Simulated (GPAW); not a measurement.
# Cr (Im-3m) in GPAW: settings compared

The runs below take Cr through band structure, equation of state, with PBE, SOGGA, r2SCAN, OLYP.

All numbers are computed with GPAW 26.7.0; they aren't measurements. Logs are shortened: lines on timing, memory, paths and dates and some standing lists are left out, and cuts for length are marked. The log counts tension as positive stress, the text compression.

**1. Starting point**

Symmetry: Im-3m, No. 229, cubic system. Conventional cell: a = 2.969 Å, b = 2.969 Å, c = 2.969 Å, α = 90.00°, β = 90.00°, γ = 90.00°. Cr (site symmetry m-3m) has 8 Cr at 2.57 Å as nearest neighbours.

**2. Band structure, PBE, collinear spin, ferromagnetic start**

Input file run.py:

```python
from ase.dft.bandgap import bandgap
from ase.io import read, write
from ase.units import GPa
from gpaw import GPAW, PW, setup_paths

setup_paths.insert(0, '.')

atoms = read('Cr.cif')
atoms.set_initial_magnetic_moments([3.0])

calc = GPAW(mode=PW(600),
            xc='PBE',
            kpts={'size': (10, 10, 10), 'gamma': True},
            occupations={'name': 'fermi-dirac', 'width': 0.05},
            nbands=11,
            convergence={'density': 1e-05, 'energy': 1e-05},
            maxiter=150,
            txt='gpaw.txt')
atoms.calc = calc
energy = atoms.get_potential_energy()
forces = atoms.get_forces()
stress = atoms.get_stress()
calc.write('gs.gpw')
write('result.traj', atoms)
print(f'Energy: {energy:.6f} eV')
print('Forces (eV/A):')
print(forces.round(4))
print('Stress (GPa):', (stress / GPa).round(3))
print('Moments:', calc.get_magnetic_moments().round(3))
print('Fermi level:', round(calc.get_fermi_level(), 4), 'eV')
print(f'Gap: {bandgap(calc)[0]:.4f} eV, direct: {bandgap(calc, direct=True)[0]:.4f} eV')

path = atoms.cell.bandpath('GHNGPH,PN', npoints=80, eps=1e-4)
bs_calc = calc.fixed_density(kpts=path, symmetry='off', nbands=18,
                             convergence={'bands': 'CBM+6.0', 'eigenstates': 1e-6}, txt='bands.txt')
bs = bs_calc.band_structure()
bs.write('bs.json')
print(f'Gap on the path: {bandgap(bs_calc)[0]:.4f} eV')
```

Input file Cr.cif:

```cif
data_Cr
_cell_length_a 2.57114226
_cell_length_b 2.57114226
_cell_length_c 2.57114226
_cell_angle_alpha 109.47122063
_cell_angle_beta 109.47122063
_cell_angle_gamma 109.47122063
_space_group_name_H-M_alt 'P1'
_space_group_name_Hall 'P 1'
_space_group_IT_number 1
loop_
_space_group_symop_operation_xyz
'x,y,z'
loop_
_atom_site_label
_atom_site_type_symbol
_atom_site_symmetry_multiplicity
_atom_site_Wyckoff_symbol
_atom_site_fract_x
_atom_site_fract_y
_atom_site_fract_z
_atom_site_occupancy
Cr1 Cr 1 a 0.0000000000 0.0000000000 0.0000000000 1
```

Potentials or basis: PAW data sets generated in the run's folder for this functional, pw.

Command:

```console
$ gpaw-setup -f PBE Cr
$ OMP_NUM_THREADS=1 python run.py
```

gpaw.txt:

```text
__  _  _
 | _ |_)|_||  |
 |__||  | ||/\| - 26.7.0

Input parameters:
  mode=PW(ecut=600.0),
  convergence={'density': 1e-05, 'energy': 1e-05},
  kpts=MonkhorstPack(size=(10, 10, 10), gamma=True),
  maxiter=150,
  nbands=11,
  occupations=Occupations(name='fermi-dirac', width=0.05),
  xc=XC(name='PBE')

Diagonalizing LCAO Hamiltonian
Converting LCAO to pw mode

       Cr

Atoms  # Å, Bohr magnetons
|   | symbol |        x |        y |        z |    initial magnetic moments |
|---|--------|----------|----------|----------|-----------------------------|
| 0 |     Cr | 0.000000 | 0.000000 | 0.000000 | ( 0.0000,  0.0000,  3.0000) |

Unit cell  # Å
| periodic |         x |         y |        z |  lengths |     angles |
|----------|-----------|-----------|----------|----------|------------|
|      yes |  2.571142 |  0.000000 | 0.000000 | 2.571142 | 109.471221 |
|      yes | -0.857047 |  2.424096 | 0.000000 | 2.571142 | 109.471221 |
|      yes | -0.857047 | -1.212048 | 2.099329 | 2.571142 | 109.471221 |

Number of symmetries: 48
Symmetry operations  # r_c * U_cc + t_c -> r_c
|    | kind |            matrix            |
|----|------|------------------------------|
|  0 |  σ   |  1, 1, 1,  0, 0,-1,  0,-1, 0 |
|  1 |  C4  |  1, 1, 1,  0, 0,-1, -1, 0, 0 |
|  2 |  C2  |  1, 1, 1,  0,-1, 0,  0, 0,-1 |
|  3 |  S6  |  1, 1, 1,  0,-1, 0, -1, 0, 0 |
|  4 |  S6  |  1, 1, 1, -1, 0, 0,  0, 0,-1 |
|  5 |  C4  |  1, 1, 1, -1, 0, 0,  0,-1, 0 |
|  6 |  E   |  1, 0, 0,  0, 1, 0,  0, 0, 1 |
|  7 |  σ   |  1, 0, 0,  0, 1, 0, -1,-1,-1 |
|  8 |  σ   |  1, 0, 0,  0, 0, 1,  0, 1, 0 |
|  9 |  C3  |  1, 0, 0,  0, 0, 1, -1,-1,-1 |
| 10 |  C3  |  1, 0, 0, -1,-1,-1,  0, 1, 0 |
| 11 |  σ   |  1, 0, 0, -1,-1,-1,  0, 0, 1 |
| 12 |  σ   |  0, 1, 0,  1, 0, 0,  0, 0, 1 |
| 13 |  C2  |  0, 1, 0,  1, 0, 0, -1,-1,-1 |
| 14 |  C3  |  0, 1, 0,  0, 0, 1,  1, 0, 0 |
| 15 |  S4  |  0, 1, 0,  0, 0, 1, -1,-1,-1 |
| 16 |  S4  |  0, 1, 0, -1,-1,-1,  1, 0, 0 |
| 17 |  C3  |  0, 1, 0, -1,-1,-1,  0, 0, 1 |
| 18 |  C3  |  0, 0, 1,  1, 0, 0,  0, 1, 0 |
| 19 |  S4  |  0, 0, 1,  1, 0, 0, -1,-1,-1 |
| 20 |  σ   |  0, 0, 1,  0, 1, 0,  1, 0, 0 |
| 21 |  C3  |  0, 0, 1,  0, 1, 0, -1,-1,-1 |
| 22 |  C2  |  0, 0, 1, -1,-1,-1,  1, 0, 0 |
| 23 |  S4  |  0, 0, 1, -1,-1,-1,  0, 1, 0 |
| 24 |  C4  |  0, 0,-1,  1, 1, 1,  0,-1, 0 |
| 25 |  σ   |  0, 0,-1,  1, 1, 1, -1, 0, 0 |
| 26 |  S6  |  0, 0,-1,  0,-1, 0,  1, 1, 1 |
| 27 |  C2  |  0, 0,-1,  0,-1, 0, -1, 0, 0 |
| 28 |  C4  |  0, 0,-1, -1, 0, 0,  1, 1, 1 |
| 29 |  S6  |  0, 0,-1, -1, 0, 0,  0,-1, 0 |
| 30 |  S6  |  0,-1, 0,  1, 1, 1,  0, 0,-1 |
| 31 |  C4  |  0,-1, 0,  1, 1, 1, -1, 0, 0 |
| 32 |  C4  |  0,-1, 0,  0, 0,-1,  1, 1, 1 |
| 33 |  S6  |  0,-1, 0,  0, 0,-1, -1, 0, 0 |
| 34 |  σ   |  0,-1, 0, -1, 0, 0,  1, 1, 1 |
| 35 |  C2  |  0,-1, 0, -1, 0, 0,  0, 0,-1 |
| 36 |  C2  | -1, 0, 0,  1, 1, 1,  0, 0,-1 |
| 37 |  S6  | -1, 0, 0,  1, 1, 1,  0,-1, 0 |
| 38 |  S6  | -1, 0, 0,  0, 0,-1,  1, 1, 1 |
| 39 |  C2  | -1, 0, 0,  0, 0,-1,  0,-1, 0 |
| 40 |  C2  | -1, 0, 0,  0,-1, 0,  1, 1, 1 |
| 41 |  i   | -1, 0, 0,  0,-1, 0,  0, 0,-1 |
| 42 |  S4  | -1,-1,-1,  1, 0, 0,  0, 1, 0 |
| 43 |  C3  | -1,-1,-1,  1, 0, 0,  0, 0, 1 |
| 44 |  C3  | -1,-1,-1,  0, 1, 0,  1, 0, 0 |
| 45 |  σ   | -1,-1,-1,  0, 1, 0,  0, 0, 1 |
| 46 |  S4  | -1,-1,-1,  0, 0, 1,  1, 0, 0 |
| 47 |  C2  | -1,-1,-1,  0, 0, 1,  0, 1, 0 |

BZ-sampling:
  Number of BZ points: 1000
  Number of IBZ points: 47

  Monkhorst-Pack size: [10, 10, 10]
  Monkhorst-Pack shift: [0.05, 0.05, 0.05]

K-points  # in reciprocal-cell coordinates
|     |                                coordinates |     weight |
|-----|--------------------------------------------|------------|
|   0 | (  0.00000000,   0.00000000,   0.00000000) | 0.00100000 |
|   1 | (  0.10000000,   0.00000000,   0.00000000) | 0.01200000 |
|   2 | (  0.10000000,   0.10000000,  -0.10000000) | 0.00600000 |
|   3 | (  0.20000000,   0.00000000,  -0.10000000) | 0.02400000 |
|   4 | (  0.20000000,   0.00000000,   0.00000000) | 0.01200000 |
|   5 | (  0.20000000,   0.10000000,  -0.10000000) | 0.02400000 |
|   6 | (  0.20000000,   0.20000000,  -0.20000000) | 0.00600000 |
|   7 | (  0.30000000,  -0.10000000,  -0.10000000) | 0.00800000 |
|   8 | (  0.30000000,   0.00000000,  -0.10000000) | 0.04800000 |
|   9 | (  0.30000000,   0.00000000,   0.00000000) | 0.01200000 |
| ... |                                            |            |
|  46 | (  0.50000000,   0.50000000,   0.50000000) | 0.00100000 |

Plane wave coefficients: 466
Cutoff: 600.0 eV

Spin-components: 2 (collinear spins)
Bands:           11
Projectors:      6
Spin-degeneracy: 1
Datatype:        complex128

Parallelization:
  kpt:    1
  domain: 1
  band:   1

Density:
  Valence electrons: 6.0
  Components: 2
  Grid points: [15 15 15]
  Charge: 0.0  # |e|

Potential:
  Grid points: [15 15 15]

species:
  Cr:
    name:    Chromium
    Z:       24.0
    valence: 6
    core:    18
    charge:  0.0  # [|e|]
    compensation charges:
      type: gauss
      rc: 0.35  # [Å]
      lmax: 2
    cutoffs:
      filter: 2.14  # [Å]
      core: 3.04  # [Å]
    projectors
    | kind |    occ | energy [eV] | rcut [Å] |
    |------|--------|-------------|----------|
    |   4s |  1.000 |      -4.007 |    1.164 |
    |   4p |  0.000 |      -0.989 |    1.217 |
    |   3d |  5.000 |      -2.913 |    1.111 |
    |    s |        |      23.205 |    1.164 |
    |    p |        |      26.222 |    1.217 |
    |    d |        |      24.299 |    1.111 |

    Using partial waves for Cr as LCAO basis

Reference energy: -28582.377966  # eV

eigensolver:
  PPCG
  Converge bands: occupied
  niter=2

density mixing:
  MSR1-Mixer
  Pratt-step length: 0.05
  Maximum mixing coefficient: 0.75
  Old densities: 10
  SVD Regularization: 0.005
  Good broyden scale: 1.0
  Trust region scale: 1.0
  Backstep threshold: 4.0
  History deletion threshold: 6.0
  Fourier metric: weight=20.0, sigma=0.015

occupation numbers:
  Fermi-Dirac:
    width: 0.0500  # eV

poisson solver:
  ecut: 4800.0  # eV

xc functional:
  name: PBE with 2 nearest neighbor stencil

convergence criteria:
- Maximum integral of absolute [dens]ity change: 1e-05 electrons / valence electron
- Maximum [total energy] change in last 3 cyles: 1e-05 eV / valence electron
- Maximum integral of absolute [eigenst]ate change: 4e-08 eV^2 / valence electron
maximum number of iterations: 150

SCF iterations
|iter     | |      energy | eigst |  dens |  magmom |
|---------|-|-------------|-------|-------|---------|
|iter:   1| |   -8.360394 | -0.22 |       |  +2.9978|
|iter:   2| |   -8.393810 | -1.99 | -0.45 |  +2.9135|
|iter:   3| |   -9.074661 | -1.87 | -0.47 |  +1.2487|
|iter:   4| |   -9.212627 | -1.77 | -0.75 |  -0.1651|
|iter:   5| |   -9.237600 | -2.43 | -1.23 |  +0.0443|
|iter:   6| |   -9.235111 | -3.37 | -1.51 |  +0.2670|
|iter:   7| |   -9.240480 | -3.12 | -1.45 |  -0.0040|
|iter:   8| |   -9.241710 | -3.74 | -1.87 |  -0.0109|
|iter:   9| |   -9.241992 | -4.20 | -2.34 |  -0.0032|
|iter:  10| |   -9.241983 | -5.91 | -3.00 |  +0.0007|
|iter:  11| |   -9.241977c| -6.85 | -3.56 |  +0.0003|
|iter:  12| |   -9.241977c| -7.90c| -4.25 |  +0.0001|
|iter:  13| |   -9.241977c| -7.94c| -4.78 |  +0.0000|
|iter:  14| |   -9.241977c| -8.67c| -5.45c|  +0.0000|

Converged in 14 steps
Energy contributions relative to reference atoms: (reference = -28582.377966)

Energy contributions:
  Kinetic:         -25.174889
  Coulomb:          17.492317
  Zero:              0.190349
  External:          0.000000
  Xc:               -1.745314
  Entropy:          -0.008882
  Spinorbit:         0.000000
  ----------------------------
  Free energy:      -9.246418
  Extrapolated:     -9.241977

dipole moment: (-2.121419, -3.000140, -5.196395)  # |e|*Ang

Total magnetic moment: (0.000000, 0.000000, 0.000009)

Local magnetic moments
|        x |        y |        z |
|----------|----------|----------|
| 0.000000 | 0.000000 | 0.000007 |  # Cr   0

Fermi level: 9.541
Eigenvalues  # (at kpt = [0.000, 0.000, 0.000])
| band index |      eig [eV] | occ [0-1] |      eig [eV] | occ [0-1] |
|------------|---------------|-----------|---------------|-----------|
|          0 |         2.231 |     1.000 |         2.231 |     1.000 |
|          1 |         8.743 |     1.000 |         8.743 |     1.000 |
|          2 |         8.744 |     1.000 |         8.744 |     1.000 |
|          3 |         8.744 |     1.000 |         8.744 |     1.000 |
|          4 |        10.447 |     0.000 |        10.447 |     0.000 |
|          5 |        10.447 |     0.000 |        10.447 |     0.000 |
|          6 |        19.489 |     0.000 |        19.489 |     0.000 |
|          7 |        19.489 |     0.000 |        19.489 |     0.000 |
|          8 |        19.489 |     0.000 |        19.489 |     0.000 |
|          9 |        27.450 |     0.000 |        27.450 |     0.000 |
|         10 |        31.518 |     0.000 |        31.518 |     0.000 |

No gap
No difference between direct/indirect transitions

Forces  # eV/Ang
|        x |        y |       z |
|----------|----------|---------|
| -0.00000 | -0.00000 | 0.00000 |  # Cr   0

Stress tensor  # eV/Ang^3
|         x |         y |         z |
|-----------|-----------|-----------|
|  0.156318 | -0.000000 | -0.000000 |
| -0.000000 |  0.156318 | -0.000000 |
| -0.000000 | -0.000000 |  0.156318 |

# Writing to gs.gpw (mode='')
```

It took 25 s on 1 thread of Arm Neoverse V1, shared host; peak memory 0.17 GiB.

Results:

- Free energy: -9.2464 eV
- Pressure: -25.0 GPa
- Band gap along the path: none (metal or under the smearing width)
- Net moment: 0.00 μB per cell

Levels at the corners of the path, in eV from the Fermi level:
Spin up:
| point | band 1 | band 2 | band 3 | band 4 | band 5 | band 6 |
| --- | --- | --- | --- | --- | --- | --- |
| Γ | -7.31 | -0.80 | -0.80 | -0.80 | 0.91 | 0.91 |
| H | -3.57 | -3.57 | 1.97 | 1.97 | 1.97 | 8.89 |
| N | -3.79 | -2.06 | 0.89 | 0.93 | 1.16 | 2.29 |
| Γ | -7.31 | -0.80 | -0.80 | -0.80 | 0.91 | 0.91 |
| P | -2.02 | -2.02 | -2.02 | 1.21 | 1.21 | 8.80 |
| H | -3.57 | -3.57 | 1.97 | 1.97 | 1.97 | 8.89 |
| P | -2.02 | -2.02 | -2.02 | 1.21 | 1.21 | 8.80 |
| N | -3.79 | -2.06 | 0.89 | 0.93 | 1.16 | 2.29 |
Spin down:
| point | band 1 | band 2 | band 3 | band 4 | band 5 | band 6 |
| --- | --- | --- | --- | --- | --- | --- |
| Γ | -7.31 | -0.80 | -0.80 | -0.80 | 0.91 | 0.91 |
| H | -3.57 | -3.57 | 1.97 | 1.97 | 1.97 | 8.89 |
| N | -3.79 | -2.06 | 0.89 | 0.93 | 1.16 | 2.29 |
| Γ | -7.31 | -0.80 | -0.80 | -0.80 | 0.91 | 0.91 |
| P | -2.02 | -2.02 | -2.02 | 1.21 | 1.21 | 8.80 |
| H | -3.57 | -3.57 | 1.97 | 1.97 | 1.97 | 8.89 |
| P | -2.02 | -2.02 | -2.02 | 1.21 | 1.21 | 8.80 |
| N | -3.79 | -2.06 | 0.89 | 0.93 | 1.16 | 2.29 |

Caveat: the starting moments collapsed, and a magnetic state may lie lower; so large a pressure means that the cell lies far from this level's equilibrium, or that cutoff or potentials fall short.

**3. Band structure, SOGGA, collinear spin, ferromagnetic start**

run.py: that of step 2 with these lines changed.

```diff
@@ -7,3 +7,3 @@
 
-atoms = read('Cr.cif')
+atoms = read('POSCAR')
 atoms.set_initial_magnetic_moments([3.0])
@@ -11,3 +11,3 @@
 calc = GPAW(mode=PW(600),
-            xc='PBE',
+            xc='GGA_X_SOGGA+GGA_C_PBE_SOL',
             kpts={'size': (10, 10, 10), 'gamma': True},
@@ -32,3 +32,3 @@
 
-path = atoms.cell.bandpath('GHNGPH,PN', npoints=80, eps=1e-4)
+path = atoms.cell.bandpath('GHNGPH,PN', npoints=100, eps=1e-4)
 bs_calc = calc.fixed_density(kpts=path, symmetry='off', nbands=18,
```

Input file POSCAR:

```
Cr
1.0
   -1.4844496776      1.4844496776      1.4844496776
    1.4844496776     -1.4844496776      1.4844496776
    1.4844496776      1.4844496776     -1.4844496776
Cr
1
Direct
    0.0000000000      0.0000000000      0.0000000000
```

Potentials or basis: PAW data sets generated in the run's folder for this functional, pw.

Command:

```console
$ gpaw-setup -f GGA_X_SOGGA+GGA_C_PBE_SOL Cr
$ OMP_NUM_THREADS=1 python run.py
```

gpaw.txt:

```text
__  _  _
 | _ |_)|_||  |
 |__||  | ||/\| - 26.7.0

Input parameters:
  mode=PW(ecut=600.0),
  convergence={'density': 1e-05, 'energy': 1e-05},
  kpts=MonkhorstPack(size=(10, 10, 10), gamma=True),
  maxiter=150,
  nbands=11,
  occupations=Occupations(name='fermi-dirac', width=0.05),
  xc=XC(name='GGA_X_SOGGA+GGA_C_PBE_SOL')

Diagonalizing LCAO Hamiltonian
Converting LCAO to pw mode

       Cr

Atoms  # Å, Bohr magnetons
|   | symbol |        x |        y |        z |    initial magnetic moments |
|---|--------|----------|----------|----------|-----------------------------|
| 0 |     Cr | 0.000000 | 0.000000 | 0.000000 | ( 0.0000,  0.0000,  3.0000) |

Unit cell  # Å
| periodic |         x |         y |         z |  lengths |     angles |
|----------|-----------|-----------|-----------|----------|------------|
|      yes | -1.484450 |  1.484450 |  1.484450 | 2.571142 | 109.471221 |
|      yes |  1.484450 | -1.484450 |  1.484450 | 2.571142 | 109.471221 |
|      yes |  1.484450 |  1.484450 | -1.484450 | 2.571142 | 109.471221 |

Number of symmetries: 48
Symmetry operations  # r_c * U_cc + t_c -> r_c
|    | kind |            matrix            |
|----|------|------------------------------|
|  0 |  σ   |  1, 1, 1,  0, 0,-1,  0,-1, 0 |
|  1 |  C4  |  1, 1, 1,  0, 0,-1, -1, 0, 0 |
|  2 |  C2  |  1, 1, 1,  0,-1, 0,  0, 0,-1 |
|  3 |  S6  |  1, 1, 1,  0,-1, 0, -1, 0, 0 |
|  4 |  S6  |  1, 1, 1, -1, 0, 0,  0, 0,-1 |
|  5 |  C4  |  1, 1, 1, -1, 0, 0,  0,-1, 0 |
|  6 |  E   |  1, 0, 0,  0, 1, 0,  0, 0, 1 |
[... 161 lines left out ...]
|iter:  10| |   -9.906692 | -5.29 | -2.75 |  +0.0030|
|iter:  11| |   -9.906672c| -5.89 | -3.03 |  +0.0007|
|iter:  12| |   -9.906671c| -7.64c| -3.94 |  +0.0000|
|iter:  13| |   -9.906671c| -8.01c| -4.73 |  -0.0000|
|iter:  14| |   -9.906671c| -8.71c| -5.30c|  -0.0000|

Converged in 14 steps
Energy contributions relative to reference atoms: (reference = -28552.800687)

Energy contributions:
  Kinetic:         -26.260060
  Coulomb:          18.428656
  Zero:              0.193041
  External:          0.000000
  Xc:               -2.263987
  Entropy:          -0.008643
  Spinorbit:         0.000000
  ----------------------------
  Free energy:      -9.910993
  Extrapolated:     -9.906671

dipole moment: (-3.685543, -3.685543, -3.685543)  # |e|*Ang

Total magnetic moment: (0.000000, 0.000000, -0.000008)

Local magnetic moments
|        x |        y |         z |
|----------|----------|-----------|
| 0.000000 | 0.000000 | -0.000006 |  # Cr   0

Fermi level: 9.392
Eigenvalues  # (at kpt = [0.000, 0.000, 0.000])
| band index |      eig [eV] | occ [0-1] |      eig [eV] | occ [0-1] |
|------------|---------------|-----------|---------------|-----------|
|          0 |         2.056 |     1.000 |         2.056 |     1.000 |
|          1 |         8.600 |     1.000 |         8.600 |     1.000 |
|          2 |         8.600 |     1.000 |         8.600 |     1.000 |
|          3 |         8.600 |     1.000 |         8.600 |     1.000 |
|          4 |        10.271 |     0.000 |        10.271 |     0.000 |
|          5 |        10.271 |     0.000 |        10.271 |     0.000 |
|          6 |        20.747 |     0.000 |        20.747 |     0.000 |
|          7 |        20.747 |     0.000 |        20.747 |     0.000 |
|          8 |        20.747 |     0.000 |        20.747 |     0.000 |
|          9 |        30.340 |     0.000 |        30.339 |     0.000 |
|         10 |        31.451 |     0.000 |        31.451 |     0.000 |

No gap
No difference between direct/indirect transitions

Forces  # eV/Ang
|       x |        y |        z |
|---------|----------|----------|
| 0.00000 | -0.00000 | -0.00000 |  # Cr   0

Stress tensor  # eV/Ang^3
|        x |        y |        z |
|----------|----------|----------|
| 0.202682 | 0.000000 | 0.000000 |
| 0.000000 | 0.202682 | 0.000000 |
| 0.000000 | 0.000000 | 0.202682 |

# Writing to gs.gpw (mode='')
```

stdout:

```text
Energy: -9.906671 eV
Forces (eV/A):
[[ 0. -0. -0.]]
Stress (GPa): [32.473 32.473 32.473  0.     0.     0.   ]
Moments: [-0.]
Fermi level: 9.3922 eV
Gap: 0.0000 eV, direct: 0.0000 eV
Gap on the path: 0.0000 eV
```

It took 28 s on 1 thread of Arm Neoverse V1, shared host; peak memory 0.18 GiB.

Results:

| Quantity | Value |
| --- | --- |
| Free energy | -9.9110 eV |
| Pressure | -32.5 GPa |
| Band gap along the path | none (metal or under the smearing width) |
| Net moment | 0.00 μB per cell |

Levels at the corners of the path, in eV from the Fermi level:
Spin up:
| point | band 1 | band 2 | band 3 | band 4 | band 5 | band 6 |
| --- | --- | --- | --- | --- | --- | --- |
| Γ | -7.34 | -0.79 | -0.79 | -0.79 | 0.88 | 0.88 |
| H | -3.60 | -3.60 | 1.99 | 1.99 | 1.99 | 9.19 |
| N | -3.81 | -2.06 | 0.87 | 0.91 | 1.14 | 2.32 |
| Γ | -7.34 | -0.79 | -0.79 | -0.79 | 0.88 | 0.88 |
| P | -2.02 | -2.02 | -2.02 | 1.19 | 1.19 | 8.97 |
| H | -3.60 | -3.60 | 1.99 | 1.99 | 1.99 | 9.19 |
| P | -2.02 | -2.02 | -2.02 | 1.19 | 1.19 | 8.97 |
| N | -3.81 | -2.06 | 0.87 | 0.91 | 1.14 | 2.32 |
Spin down:
```csv
point,band 1,band 2,band 3,band 4,band 5,band 6
Γ,-7.34,-0.79,-0.79,-0.79,0.88,0.88
H,-3.60,-3.60,1.99,1.99,1.99,9.19
N,-3.81,-2.06,0.87,0.91,1.14,2.32
Γ,-7.34,-0.79,-0.79,-0.79,0.88,0.88
P,-2.02,-2.02,-2.02,1.19,1.19,8.97
H,-3.60,-3.60,1.99,1.99,1.99,9.19
P,-2.02,-2.02,-2.02,1.19,1.19,8.97
N,-3.81,-2.06,0.87,0.91,1.14,2.32
```

Caveat: the starting moments collapsed, and a magnetic state may lie lower; the pressure on the cell as given is tens of GPa.

(Part 1 of 2 ends here.)
